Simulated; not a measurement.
Runs of the program on YbB6. Symmetry: Pm-3m, No. 221, cubic system. The conventional cell has a = 4.144 Å, b = 4.144 Å, c = 4.144 Å, α = 90.00°, β = 90.00°, γ = 90.00°. Around Yb (site symmetry m-3m) lie 24 B at 3.05 Å. Around B (site symmetry 4mm) lie 5 B at 1.72 Å.

```csv
level,U,hubbard projectors,double counting,gap on the mesh (eV),pressure (GPa),moment (μB),largest force (eV/Å)
PBEsol+U,Yb f U = 1 eV,ortho-atomic (the default),fll (the default),none,-2.4,0.00,1.57
PBEsol,-,-,-,none,(a),0.00,1.62
PBEsol+U,Yb f U = 8 eV,ortho-atomic (the default),fll (the default),(d),-0.4,0.00,1.41
PBEsol+U,Yb f U = 5 eV,ortho-atomic (the default),fll (the default),0.10,-1.0,0.00,1.48
PBEsol+U,Yb f U = 2 eV,ortho-atomic (the default),fll (the default),0.16,-2.0,0.00,1.54
PBEsol+U,Yb f U = 6 eV,ortho-atomic (the default),fll (the default),0.04,-0.8,0.00,1.45
PBEsol+U,Yb f U = 3 eV,ortho-atomic (the default),fll (the default),0.19,(b),0.00,1.52
PBEsol+U,Yb f U = 4 eV,ortho-atomic (the default),fll (the default),0.18,-1.3,0.00,(c)
```

Alike in all rows: task projected density of states; potentials or basis built-in PAW; spin collinear, ferromagnetic start; cell as given; k mesh 7 × 7 × 7; cutoff (eV) 420; smearing fermi-dirac 0.05 eV.

Task: Estimate the missing entries.

Result: (a) -2.9; (b) -1.6; (c) 1.50; (d) 0.03.

Caveats: spin-orbit coupling is left out, which moves the levels of the heavy elements; the PAW data sets come from PBE, with cores solved anew for the run's functional, which leaves a small shift of forces and pressure; forces of over 1 eV/Å show positions far from the minimum, so gaps and moduli don't describe the material at rest; the density of states is complete only up to the lowest level of the last band computed; the magnetic or orbital state may not be the lowest (some runs); odd divisions of the mesh miss points on the zone boundary, where band edges often lie, so the gap on the mesh can be too wide (some runs); the starting moments weren't kept (some runs).

A k mesh can miss the band edges, and the runs leave out spin-orbit coupling on Yb.

A gap of «none» marks a metal or a gap under the smearing width.

Runs at the PBE level aren't shown here.

Timing: 8 timed runs behind this (inputs of 7 atoms) took 6.2 to 25 s of wall time each (median 24 s), on 4 threads of Arm Neoverse V2. Launch command: `dft run input.yaml --threads 4 --pin off --max-ram 11264MiB --backend cpu --events-out ev --progress --plain --runs-dir out`. The hosts were shared, so the times are rough. The program was a development build.
